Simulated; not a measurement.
The system is SrMn2P2.

```
Sr Mn P
1.0
     3.85173    0.00000    0.00000
    -1.92586    3.33569    0.00000
     0.00000    0.00000    7.12575
Sr Mn P
1 2 2
Direct
  0.00000 0.00000 0.00000
  0.33333 0.66667 0.61223
  0.66667 0.33333 0.38777
  0.33333 0.66667 0.29406
  0.66667 0.33333 0.70594
```

The cell is a database's computed one.

Below is the output of the program for this cell. Logs are shortened: lines on timing, memory, paths and dates and some standing lists are left out, and cuts for length are marked.

```text
Warning: RAYON_NUM_THREADS=2 ignored (pool sized by the plan → 2); use --threads N
Engine: dft, x86_64-unknown-linux-gnu
Pseudopotentials: kind: paw
Pseudopotential: Sr, paw, valence charge 10, recommended cutoff 420 eV (normal), Sr.paw
Pseudopotential: Mn, paw, valence charge 15, recommended cutoff 420 eV (normal), Mn.paw
Pseudopotential: P, paw, valence charge 5, recommended cutoff 420 eV (normal), P.paw
Functional definition: PBE
  parameter kappa = 0.804
  parameter beta = 0.06672455060314922
  exchange = pbe_x(kappa = kappa, mu = beta*pi^2/3)
  correlation = pbe_c(beta = beta)
Crystal: 5 atoms, lattice volume = 91.553 Å³
Basis set: ecut = 420 eV, 1811 PW (Γ), exchange–correlation on 54×54×96 points (8 copies of the dense FFT grid, shifted against one another)
Bands: 35, of which v1, the nominal top of the filled ones, is band 25 counted from 1 (24 counted from 0)
Symmetry: 12 space group operations
Space group: P-3m1 (ITA 164), of the structure as read, at distance tolerance 4.5e-5 Å
Magnetic group: BNS 164.85 (UNI 1315), of the structure as read, at distance tolerance 4.5e-5 Å
k-points: 17 of 108
Non-local potential: Sr, projectors of the file, l = 0: 3, l = 1: 2, l = 2: 2
Non-local potential: Mn, projectors of the file, l = 0: 3, l = 1: 2, l = 2: 3, l = 3: 1
Non-local potential: P, projectors of the file, l = 0: 2, l = 1: 2, l = 2: 2
PAW form: soft (Blöchl's): semilocal exchange-correlation on the pseudo side does not see the compensation charge
PAW one-centre angular grid: Sr, 110 points (default); XC on 64 Gauss nodes
PAW one-centre angular grid: Mn, 590 points (default); XC on 64 Gauss nodes
PAW one-centre angular grid: P, 110 points (default); XC on 64 Gauss nodes
[... 25 lines left out ...]
Magnetization: 4.1477 μB (27.0738 up, 22.9262 down)
Absolute magnetization: 4.7221 μB (∫|ρ↑−ρ↓|, with the PAW one-centre terms)
Spin contamination: 0.1556 ħ² per cell (⟨S²⟩ above its minimum at these occupations)
Per-site moments (μB) at R_I (Å): [(0.0008523875201479035, 1.2603832548045872), (1.986293804581142, 0.9352107376214625), (1.986293804581142, 0.9352107376214625), (-0.08643755631907295, 0.9352107376214625), (-0.08643755631907403, 0.9352107376214625)]
Free energy (F): -12856.469407 eV
Harris-Foulkes:  -12856.469407 eV  (|F-HF|=7.28e-12)
Internal energy: -12856.436398 eV  (E = F + TS)
E sigma→0 (E₀):  -12856.452902 eV
Entropy (-TS):   -0.033009 eV (-6.602 meV/atom)
Fermi energy:    10.948106 eV
--- Per-component energies (eV) ---
  E_band       = -611.361245
  E_kinetic    = 1004.322670
  E_local      = -6413.796023  (includes V_loc(G=0)·N_el)
  E_nonlocal   = 752.569340
  E_hartree    = 2639.737624
  E_xc         = -527.094590
  E_vxc        = -579.223839  (∫ρ·V_xc dr)
  E_paw        = -6434.281737  (= ΣΔE_a)
  E_vpaw       = -654.708810  (= ΣTr[D̂ρ^β])
  E_aug_tail   = -0.000014  (compensation charges beyond the density's cutoff)
  E_ewald      = -3877.893667
  E_smearing   = -0.033009  (= −TS)
  E_closure    = -0.000000  (closes the sum)
  Σ components = -12856.469407   (vs F -12856.469407, Δ=0.00e0)
--- Forces (eV/Å), atoms counted from 1 ---
  atom   1  Sr     0.00000000     0.00000000     0.00000000
  atom   2  Mn    -0.00000000    -0.00000000    -0.04298118
  atom   3  Mn     0.00000000     0.00000000     0.04298118
  atom   4  P      0.00000000     0.00000000     0.00974612
  atom   5  P     -0.00000000     0.00000000    -0.00974612
  max |Σ_I F_I| component: 6.94e-18 eV/Å
--- Stress (GPa, compression-positive) ---
       -0.485726      -0.000000       0.000000
        0.000000      -0.485726       0.000000
        0.000000       0.000000      -0.298313
  P = ⅓ Tr σ = -0.4233 GPa (-4.233 kbar)
--- Band table (eV; the first three rows and the last of 34) ---
  k-point 0 ↑: bands = ["-69.1698", "-69.1475", "-38.0184", "-38.0184", "-37.9587", "-37.9587", "-37.8158", "-37.7557", "-23.9792", "-6.1937", "-5.8941", "-5.8941", "-0.8900", "0.5347", "6.0189", "7.0076", "7.0076", "7.0998", "7.2896", "7.2896", "9.0711", "9.0711", "9.6038", "10.1415", "10.1415", "12.3379", "12.3379", "12.3949", "13.1872", "13.5749", "13.5749", "14.5955", "15.0654", "15.0654", "15.4069"]
  k-point 1 ↑: bands = ["-69.1698", "-69.1475", "-38.0184", "-38.0184", "-37.9587", "-37.9587", "-37.8158", "-37.7557", "-23.9792", "-6.2013", "-5.8941", "-5.8941", "-0.6615", "0.2338", "6.1321", "6.9636", "6.9636", "7.2226", "7.3362", "7.3362", "9.1211", "9.1211", "9.6080", "10.0906", "10.0906", "11.3717", "12.4731", "12.4731", "13.0853", "13.0853", "14.3296", "15.1009", "15.1057", "15.1057", "15.2304"]
  k-point 2 ↑: bands = ["-69.1685", "-69.1488", "-38.0206", "-38.0184", "-37.9651", "-37.9571", "-37.8094", "-37.7575", "-23.9688", "-6.1542", "-6.0322", "-5.9220", "-0.6140", "0.6085", "6.2551", "6.7879", "6.8638", "7.1235", "7.3516", "7.4483", "8.9911", "9.0534", "9.4861", "9.9688", "10.0346", "11.2344", "12.0059", "12.0170", "12.7949", "12.9401", "13.0275", "14.6267", "15.4241", "15.6461", "16.0466"]
  k-point 16 ↓: bands = ["-66.8701", "-66.8701", "-35.7728", "-35.7728", "-35.6921", "-35.6297", "-35.6297", "-35.6023", "-23.9324", "-6.2452", "-6.2452", "-6.0240", "0.6984", "0.6984", "6.5883", "6.5883", "6.9782", "7.4079", "8.1818", "8.1818", "9.8054", "10.2963", "10.7657", "10.7657", "11.4041", "11.9081", "11.9081", "12.5546", "12.5546", "13.5309", "14.9100", "14.9100", "16.6343", "17.0664", "17.5286"]
```

**Question.** What input gives this log?

**Answer.** Single point with PBE, collinear spin, ferromagnetic start. The files as run (others can give the same):

input.yaml
```yaml
crystal:
  lattice:
    - [3.8517263772, 0.0, 0.0]
    - [-1.9258631886, 3.3356928911, 0.0]
    - [0.0, 0.0, 7.125747]
  atoms:
    - { symbol: Sr, position: [0.0, 0.0, 0.0] }
    - { symbol: Mn, position: [0.3333333333, 0.6666666667, 0.612226], spin: 4.0 }
    - { symbol: Mn, position: [0.6666666667, 0.3333333333, 0.387774], spin: 4.0 }
    - { symbol: P, position: [0.3333333333, 0.6666666667, 0.294059] }
    - { symbol: P, position: [0.6666666667, 0.3333333333, 0.705941] }
hamiltonian:
  xc: pbe
  pseudopotentials: { kind: paw }
magnetization:
  spin_polarized: true
kpoints:
  mp_grid: { grid: [6, 6, 3] }
scf:
  occupations: { method: fermi_dirac, width: 0.05 }
output:
  forces: true
  stress: true
  eigenvalues: true
```

Potentials or basis: built-in PAW.
Launch:
```bash
$ dft run input.yaml --threads 2 --pin off --max-ram 5632MiB --backend cpu --events-out ev --progress --plain --runs-dir out
```

Caveat: only a ferromagnetic start was run, and an antiferromagnetic order may lie lower in energy.

The PBE single point behind this (5 atoms in its input) needed 1.9 s (wall time) on 2 threads of AMD EPYC 9B45 (Zen 5), with a peak memory of 0.5 GiB. The host was shared, and the program was a development build.
